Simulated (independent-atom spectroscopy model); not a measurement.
BeSO₄: ion backscattering

Material: BeSO₄, density 2.509 g/cm³ (from a cell in the Crystallography Open Database). Calculated for a thin film: kinematic factor at the mean atomic weight, Rutherford cross section in the laboratory frame with L'Ecuyer screening, area = atoms × cross section. Energy loss, isotope splitting and nuclear resonances are left out, resolution is ideal, and atoms about as light as the ion give no peak.

Conditions: 3 MeV ⁷Li ions, scattering angle 160°.

```
energy (keV)  assignment  relative intensity  kinematic factor  cross section (b/sr)
          51          Be                 1.1            0.0171               0.00368
         482           O                73.3            0.1607                0.0588
        1265           S               100.0            0.4218                 0.321
```
